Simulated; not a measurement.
SrGaSnH under strains and displacements

Method: DFT PBEsol, scalar-relativistic, plane waves, PAW.

Plane waves to 420 eV, a k mesh through Γ of 9×9×8 on the computed 4-atom cell and Gaussian smearing (0.05 eV); no spin polarisation.

Reference cell:

```yaml
crystal:
  lattice:
    - [4.48290, 0.00000, 0.00000]
    - [-2.24145, 3.88231, 0.00000]
    - [0.00000, 0.00000, 5.19120]
  atoms:
    - { symbol: Sr, position: [0.00000, 0.00000, 0.00000] }
    - { symbol: Ga, position: [0.66667, 0.33333, 0.60060] }
    - { symbol: Sn, position: [0.33333, 0.66667, 0.45210] }
    - { symbol: H, position: [0.66667, 0.33333, 0.93660] }
```

Each variant moves atoms of this cell by the vectors given, if any (Å), and then applies a symmetric strain (tensor components, Cartesian axes). The reference cell isn't relaxed at this level. Energies are per atom at zero smearing, counted from the lowest variant. Pressure is positive in compression.

1. strain (xx yy zz yz xz xy, %) 4.51 6.18 3.03 -2.00 0.67 -0.61; moves: Sr1 (0.061, 0.072, 0.033); Ga2 (-0.027, 0.065, 0.081); Sn3 (-0.003, -0.053, -0.035); H4 (-0.032, -0.084, -0.079)
2. strain (xx yy zz yz xz xy, %) 0.00 0.00 9.00 0.00 0.00 0.00; moves: Sr1 (0.000, 0.000, 0.021); Ga2 (0.000, 0.000, -0.051); Sn3 (0.000, 0.000, 0.009); H4 (0.000, 0.000, 0.021)
3. strain (xx yy zz yz xz xy, %) -0.58 -0.58 -2.08 0.00 0.00 0.00; moves: Sr1 (0.000, 0.000, -0.056); Ga2 (0.000, 0.000, 0.030); Sn3 (0.000, 0.000, 0.084); H4 (0.000, 0.000, -0.058)

| variant | ΔE (meV/atom) | P (GPa) | largest force (eV/Å) | gap on mesh (eV) | space group |
| --- | --- | --- | --- | --- | --- |
| 1 | 107.9 | -5.33 | 0.96 | 0.23 | P1 |
| 2 | 54.7 | -4.19 | 0.45 | 0 | P3m1 |
| 3 | ? | ? | ? | ? | ? |

Question: Give the withheld rows.

Answer:
```json
{"variant": "3", "ΔE (meV/atom)": "0.0", "P (GPa)": "-0.17", "largest force (eV/Å)": "0.83", "gap on mesh (eV)": "0.57", "space group": "P3m1"}
```

An odd mesh misses points on the zone edge, so a gap read on it can be too wide.

Run times: 3 timed runs behind this (PBEsol single point; inputs of 4 atoms) took 17 to 69 s of wall time each, on one thread (processor not recorded). The program was a development build.
